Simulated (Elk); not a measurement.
# Which element?

Cell vectors (Å):

```
 3.2320  0.0000  0.0000
-1.6160  2.7990  0.0000
 0.0000  0.0000  5.1470
```

```csv
atom,a,b,c
X,0.3333,0.6667,0.2500
X,0.6667,0.3333,0.7500
```

These are results of LDA, all-electron APW+lo in Elk 11.2.3 with local patches, scalar-relativistic, not measurements. k mesh 10×10×6, Fermi-Dirac smearing of 0.027 eV, RKmax 7.5, momentum cutoff 8 bohr⁻¹.

Directional Compton profiles J(p) of the electrons in bands (cores left out) of a crystal in the impulse approximation, Kohn-Sham momentum density, no correlation correction, a cell; Cartesian axes as in the cell vectors.

```json
{
 "Directions": "x, y, z"
}
```

| momentum (bohr⁻¹) | profile first (bohr) |
| --- | --- |
| 0 | 10.58 |
| 0.25 | 10.21 |
| 0.5 | 8.954 |
| 0.75 | 7.19 |
| 1 | 4.662 |
| 1.25 | 3.398 |
| 1.5 | 2.089 |
| 1.75 | 1.307 |
| 2 | 0.813 |
| 2.25 | 0.577 |
| 2.5 | 0.377 |
| 2.75 | 0.29 |
| 3 | 0.239 |
| 3.25 | 0.216 |
| 3.5 | 0.196 |
| 3.75 | 0.178 |
| 4 | 0.158 |

**Question.** All X atoms are one element. Which one was computed?

**Answer.** Zr; the crystal is Zr (P6_3/mmc).

Known limits: this read-out of Elk was held against a second program or published values on a few crystals only; momentum cutoff trims the tails of tight shells; anisotropy of a metal carries mesh noise.

Run time: the Elk run behind this (2 atoms in its input, one SCF iteration) took 2.5 min (wall time) on one thread of Intel Xeon Platinum 8259CL (Skylake/Cascade Lake). The command was `OMP_NUM_THREADS=1 elk`. The host was shared, so the time is rough.
